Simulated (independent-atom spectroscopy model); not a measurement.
Simulated ion backscattering from a thin film (Rutherford cross sections with L'Ecuyer screening, mean atomic weights, no energy loss or resonances); ideal resolution, and atoms about as light as the ion give no peak. Conditions: 3 MeV ⁷Li ions, scattering angle 170°.

Problem. Which composition gives this spectrum?

```tsv
energy (keV)	relative intensity
2106	100.0
2316	96.0
2372	54.3
2449	68.2
```

In this model the signal per atom, relative to the largest, is 0.367 for the peak at 2106, 0.704 for the peak at 2316, 0.797 for the peak at 2372, 1.00 for the peak at 2449.

A. Ba₂Ag₂Sn₃Se₄
B. Ba₂Ag₄Sn₂Se₅
C. BaAg₂SnSe₄
D. Ba₂Ag₄Sn₃Se₂

Solution. C. Assignments: 2106 Se, 2316 Ag, 2372 Sn, 2449 Ba. Intensity over signal per atom gives Se 100.0/0.367 ≈ 270, Ag 96.0/0.704 ≈ 140, Sn 54.3/0.797 ≈ 68, Ba 68.2/1.00 ≈ 68, in the ratio 4 : 2 : 1 : 1.
